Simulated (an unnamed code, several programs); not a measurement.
BaP3 (C2/m) from a database structure, relaxed with r2SCAN in the unnamed code (plane waves, PAW): the symmetry is C2/m (No. 12, monoclinic); conventional cell a = 11.756 Å, b = 7.705 Å, c = 4.785 Å, β = 112.4°, 25.03 Å³ an atom. Around Ba lie 10 P at 3.24–3.62 Å; around P lie 3 P at 2.19–2.23 Å and 2 Ba at 3.46–3.54 Å; around P lie 2 P at 2.19 Å and 4 Ba at 3.24–3.62 Å. The cell was then scaled with its shape and fractional coordinates held, which makes it stiffer than a relaxed compression. The values are computed, spin-unpolarised, and not measurements.

```tsv
V (Å³/atom)	E (meV/atom)
23.532	19.99
24.283	4.73
25.034	0.00
26.536	16.17
```

Q: Pass a cubic E = c₀ + c₁u + c₂u² + c₃u³, with u = V − 24.846 Å³, through these points.

A: c₀ = 0.28, c₁ = -3.024, c₂ = 8.345, c₃ = -0.5863 (meV and Å³).

Q: Where is the minimum, and what bulk modulus follows?

A: dE/du = 0 at u = +0.185, so V₀ = 25.03 Å³. B = V₀ d²E/dV² = 25.03 × (2c₂ + 6c₃u) = 25.03 × 16.040 = 401 meV/Å³, and 1 meV/Å³ is 0.16022 GPa: 64 GPa. A third-order Birch-Murnaghan fit to all five points gives 25.03 Å³ and 64 GPa.

Q: Predict the energy and the pressure at the withheld volume, 25.785 Å³.

A: With u = +0.939: E ≈ 4.31 meV and P = −dE/dV ≈ -1.78 GPa. The run gives 4.25 meV and, from its stress, -1.77 GPa.

Run times: 5 of the runs behind this (r2SCAN single point; inputs of 8 atoms) took 13 to 16 s of wall time each (median 15 s), on 2 threads of Arm Neoverse V2. Launch command: `dft run input.yaml --threads 2 --pin off --max-ram 3686MiB --backend cpu --events-out ev --progress --plain --runs-dir out`. The hosts were shared with other jobs. The unnamed code was a development build.
